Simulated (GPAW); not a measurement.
The system is TiZn3.

```
Zn Ti
1.0
     3.88083    0.00000    0.00000
     0.00000    3.88083    0.00000
     0.00000    0.00000    3.88083
Zn Ti
3 1
Direct
  0.50000 0.00000 0.50000
  0.00000 0.50000 0.50000
  0.50000 0.50000 0.00000
  0.00000 0.00000 0.00000
```

The cell comes from a database or a generator and needn't be the stable form of this composition.

The cell isn't the ideal one: the cell as VASP's run set it.

Base run:

* Program: GPAW 26.7.0
* Functional: RPBE
* Potentials or basis: the program's PAW data sets (release 1.2.1) made for this functional
* Cutoff: 600 eV
* Basis: pw
* k mesh: 7 × 7 × 7
* Occupations: gaussian, width 0.05 eV
* Spin: no spin polarisation

Its results: band gap on the k mesh none (metal or under the smearing width); pressure 6.9 GPa.

**Question.** The run is repeated on the same cell with these changes: functional from RPBE to LDA; occupations from gaussian, width 0.05 eV to methfessel-paxton, width 0.1 eV. What comes out?

**Answer.** Band gap on the k mesh none (metal or under the smearing width); pressure -6.9 GPa.

Caveats: this smearing can pin the Fermi level at a band edge (some runs).

Timing: of two timed runs behind this (inputs of 4 atoms), the shorter took 33 s of wall time and the longer 91 s, on one thread of Arm Neoverse V2. For example: RPBE single point, 33 s. The hosts were shared with other jobs.
